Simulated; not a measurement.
# Response of NbRh₃ to small distortions

```
CELL_PARAMETERS angstrom
3.85700 0.00000 0.00000
0.00000 3.85700 0.00000
0.00000 0.00000 3.85700
ATOMIC_POSITIONS crystal
Nb 0.00000 0.00000 0.00000
Rh 0.00000 0.50000 0.50000
Rh 0.50000 0.00000 0.50000
Rh 0.50000 0.50000 0.00000
```

Atom numbers follow the list: Nb1, Rh2, Rh3, Rh4.

The geometry is COD entry 1539040, unchecked; take it as a test cell.

Computed with an electronic-structure code, DFT, LDA, all-electron LAPW, scalar-relativistic.

Numerical set-up: a Γ-centred 9×9×9 k mesh, Fermi–Dirac smearing of 0.05 eV, basis error target 0.5 meV/atom, no spin polarisation.

The unchanged cell is at -8.01 GPa.

In a metal, stresses and small energies carry noise from the k mesh.

x, y and z are the Cartesian axes of the cell as listed; fractional coordinates follow a strain, and an engineering shear is twice the off-diagonal strain component.

Question: One change gave: energy change +2 meV/atom; stress change (xx, yy, zz, yz, xz, xy) 0.09, 0.09, 0.09, 1.88, 1.88, 1.88 GPa, compression positive. Which change was it?
A. equal xy, yz and zx engineering shear strains of -1 %
B. equal xy, yz and zx engineering shear strains of +1 %
C. equal xy, yz and zx engineering shear strains of +2 %
D. equal xy, yz and zx engineering shear strains of -2 %

Answer: A. For equal xy, yz and zx engineering shear strains of -2 %: energy change +10 meV/atom; stress change (xx, yy, zz, yz, xz, xy) 0.36, 0.36, 0.36, 3.76, 3.76, 3.76 GPa, compression positive. For equal xy, yz and zx engineering shear strains of +1 %: energy change +2 meV/atom; stress change (xx, yy, zz, yz, xz, xy) 0.09, 0.09, 0.09, -1.89, -1.89, -1.89 GPa, compression positive. For equal xy, yz and zx engineering shear strains of +2 %: energy change +10 meV/atom; stress change (xx, yy, zz, yz, xz, xy) 0.37, 0.37, 0.37, -3.78, -3.78, -3.78 GPa, compression positive.

Timing: 5 timed runs behind this (inputs of 4 atoms) took 67 s to 2 min of wall time each (median 69 s), on one thread of Arm Neoverse V2 or Intel Xeon 6975P-C (Granite Rapids). Launch command: `dft run input.yaml --threads 1 --pin off --max-ram 4096MiB --backend cpu --events-out ev --progress --plain --runs-dir out`. The hosts were shared, so the times are rough. The program was a development build.
